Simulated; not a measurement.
Input and command of a plane-wave DFT calculation:

```yaml
crystal:
  lattice:
    - [2.5830753502, 2.5830753502, 0.0]
    - [-2.5830753502, 2.5830753502, 0.0]
    - [0.0, 0.0, 5.0628276865]
  atoms:
    - { symbol: Zr, position: [0.0, 0.0, 0.0] }
    - { symbol: Zr, position: [0.5, 0.5, 0.5] }
    - { symbol: S, position: [0.5, 0.5, 0.0] }
    - { symbol: S, position: [0.0, 0.0, 0.5] }
basis:
  ecutwfc: 420
kpoints:
  mp_grid: { grid: [14, 14, 10] }
hamiltonian:
  xc: pbesol
scf:
  occupations: { method: gaussian, width: 0.1 }
output:
  forces: true
  stress: true
  eigenvalues: true
  write_density: true
  write_potential: true
  elf: true
  volumetric_format: npy
```

```bash
dft run input.yaml --threads 1 --pin off --max-ram 2560MiB --backend cpu --events-out ev --progress --plain --runs-dir out
```

Processor: Arm Neoverse V2, 1 thread, on a host shared with other jobs.

**Question.** How long does it run, and how much memory does it take?

**Answer.** About 24 s on 1 thread of Arm Neoverse V2, on a shared host, peak memory 0.53 GiB. It solves 22 bands at 216 k points (the mesh reduced by symmetry) with about 1297 plane waves, in 6 SCF iterations.
